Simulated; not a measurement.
A crystal relaxed with r2SCAN in a PAW code has space group P4/nmm:1 (No. 129) and a = 4.077 Å, c = 5.825 Å.

```csv
atom,site,x,y,z
Xx,2c,0.0000,0.5000,0.7156
O,2b,0.0000,0.0000,0.5000
F,2a,0.0000,0.0000,0.0000
```

r2SCAN gives an indirect gap of 5.05 eV, from A–Z (0.46 of the way from A) to A–Z (0.15 of the way from A); the least direct gap is 5.13 eV at A–Z (0.30 of the way from A). The HSE06 gap is indirect, 6.36 eV (A–Z (0.46 of the way from A) to M), below the direct gap of 6.46 eV at A–Z (0.30 of the way from A). A second conduction valley, at A–Z (0.30 of the way from A), lies only 38 meV higher, so their order isn't settled. The PBE0 gap is indirect, 7.12 eV (A–Z (0.46 of the way from A) to M), below the direct gap of 7.21 eV at A–Z (0.30 of the way from A). A second conduction valley, at A–Z (0.30 of the way from A), lies only 32 meV higher, so their order isn't settled. Meshes: r2SCAN 6×6×4, HSE06 4×4×4, PBE0 4×4×4. r2SCAN's ε∞ is 3.5 along x and y, 3.1 along z.

Task: Which element is Xx?
A. Lu
B. La
C. Y
D. Sc

Result: B. Xx is La: a 6-atom cell of LaOF started from a crystallographic database. La is surrounded by 4 O at 2.39 Å and 4 F at 2.63 Å; O is surrounded by 4 La at 2.39 Å; F is surrounded by 4 La at 2.63 Å.

No spin polarisation and no zero-point or thermal motion.

The runs are scalar-relativistic, without spin-orbit coupling.

Where an edge lies off the special points, it is a point of the mesh or the k point where a search put PBE's edge or least direct gap, reused for the other functionals, whose own edges may lie a little apart.

The meshes of the hybrids are coarse, so their gaps aren't converged to the digits shown.

Timing: 8 timed runs behind this (inputs of 6 atoms) took 3.2 s to 1.7 min of wall time each (median 26 s), on 2 threads of AMD EPYC 7R13 (Zen 3), plus one NVIDIA H100 GPU for 2 of the runs. Of these: PBE band structure, 4.9 s on 2 threads; PBE relaxation, 22 s on 2 threads; r2SCAN relaxation, 30 s on 2 threads; HSE06 single point, 1.7 min on one NVIDIA H100 GPU, with 2 threads. This isn't a like-for-like benchmark. The hosts were shared, and the program was a development build.
